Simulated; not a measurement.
A surface is cut from this relaxed crystal of MnIr:

```
Mn Ir
1.0
     2.78167    0.00000    0.00000
     0.00000    2.78167    0.00000
     0.00000    0.00000    3.52525
Mn Ir
1 1
Direct
  0.50000 0.50000 0.50000
  0.00000 0.00000 0.00000
```

Miller indices refer to the conventional cell of P4/mmm (No. 123), a = 2.782 Å, b = 2.782 Å, c = 3.525 Å, α = 90.00°, β = 90.00°, γ = 90.00°.

Level of theory: DFT PBE, scalar-relativistic, plane waves, PAW. Cutoff 420 eV, Gaussian smearing of 0.10 eV, collinear spin. A dipole correction acts along the normal.

A relaxed slab with low-index faces, about a nanometre thick, has these properties:

```yaml
Surface_energy_mean_of_both_faces: 2.43 J/m²
Work_function: 5.17 eV (top), 3.77 eV (bottom)
Dipole_of_the_slab_along_+c_per_cell: -0.06 e·Å
Sequence_of_site_moments_over_0.05_μB_in_size_bottom_to_top: Mn 3.77, Ir 0.17, Mn 2.65, Mn 3.05, Mn 2.58, Ir 0.11 μB
```

(1) Which low-index plane was cut, and which atoms end it?

Spin-orbit coupling is left out, which matters for the bands of heavy elements. Only parallel moments were tried here.

Results:

(1) The (001) plane, with Ir in the top plane and Mn in the bottom one as cut, before relaxation. The planes from bottom to top: Mn, Ir, Mn, Ir, Mn, Ir, Mn, Ir.

Wall times, where recorded: PBE single point (2 runs, 2 to 8 atoms), 25 to 89 s each on 2 threads; PBE relaxation (8 atoms), 3.4 min on 2 threads; PBE cell relaxation (2 atoms), 7.9 min on one thread. They ran on various AMD EPYC, Arm Neoverse and Intel Xeon processors. Each time covers all that its run computed. The hosts were shared with other jobs. The program was a development build.
